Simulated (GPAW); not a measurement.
KI:

```
CELL_PARAMETERS angstrom
0.00000 3.53277 3.53277
3.53277 0.00000 3.53277
3.53277 3.53277 0.00000
ATOMIC_POSITIONS crystal
I 0.50000 0.50000 0.50000
K 0.00000 0.00000 0.00000
```

| Item | Value |
| --- | --- |
| Program | GPAW 26.7.0 |
| Task | relaxation of cell and atoms |
| Functional | RPBE |
| Potentials or basis | the program's PAW data sets (release 1.2.1) made for this functional |
| Cutoff | 600 eV |
| Basis | pw |
| k mesh | 7 × 7 × 7 |
| Occupations | fermi-dirac, width 0.05 eV |
| Spin | no spin polarisation |

At the start: pressure 1.7 GPa; volume 44.09 Å³/atom.

**Question.** How do energy, volume and symmetry change on relaxing?

**Answer.** Over 4 steps the energy falls by 33.4 meV/atom and the volume is 50.96 Å³/atom (+15.6 %); space group Fm-3m (No. 225, to 0.05 Å).

Step by step:
| step | energy change (eV) | largest force (eV/Å) | pressure (GPa) | volume (Å³) |
| --- | --- | --- | --- | --- |
| 1 | 0.0000 | 0.0000 | 1.73 | 88.18 |
| 2 | -0.0093 | 0.0000 | 1.57 | 89.08 |
| 3 | -0.0654 | 0.0000 | 0.19 | 100.04 |
| 4 | -0.0667 | 0.0000 | 0.03 | 101.91 |

Final structure:
```
I K
1.0
     0.00000    3.70740    3.70740
     3.70740    0.00000    3.70740
     3.70740    3.70740    0.00000
I K
1 1
Direct
  0.50000 0.50000 0.50000
  0.00000 0.00000 0.00000
```

Caveat: the real-space grid changes only in steps as the cell moves; the volume moved by over 15 % at a fixed basis, so the end points are rough.

Timing: the RPBE cell relaxation behind this (2 atoms in its input) took 81 s of wall time on one thread of Arm Neoverse V1. The host was shared, so the time is rough.
